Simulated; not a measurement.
## PbSe: the effect of functional

Crystal: PbSe.

```
Pb Se
1.0
     3.73318    0.00000    0.00000
     0.00000    3.73318    0.00000
     0.00000    0.00000    3.73318
Pb Se
1 1
Direct
  0.00000 0.00000 0.00000
  0.50000 0.50000 0.50000
```

Measurements of this composition are mostly on another form, of space group No. 225.

The cell isn't the ideal one: volume scaled by 0.96.

Alike in all runs:

| Property | Result |
| --- | --- |
| Program | unnamed code |
| Task | single point |
| Potentials or basis | all-electron LAPW, scalar-relativistic |
| Cutoff | 162 eV (chosen from the basis error) |
| Basis error allowed | 0.001 eV/atom |
| k mesh | 7 × 7 × 7 |
| Occupations | fermi-dirac, width 0.05 eV |
| Spin | no spin polarisation |

```tsv
functional	pressure (GPa)
LDA	?
PBEsol	-1.3
r2SCAN	1.4
```

Q: What does the run with functional LDA give?

A: Pressure -3.0 GPa.

Runs at the PBE level aren't shown here.

Wall times with 2 atoms in the input: PBEsol single point, 7.9 s; LDA single point, 8.3 s; r2SCAN single point, 11 s. They ran on one thread of Arm Neoverse V1. Each time covers all that its run computed. The hosts were shared with other jobs. The program was a development build.
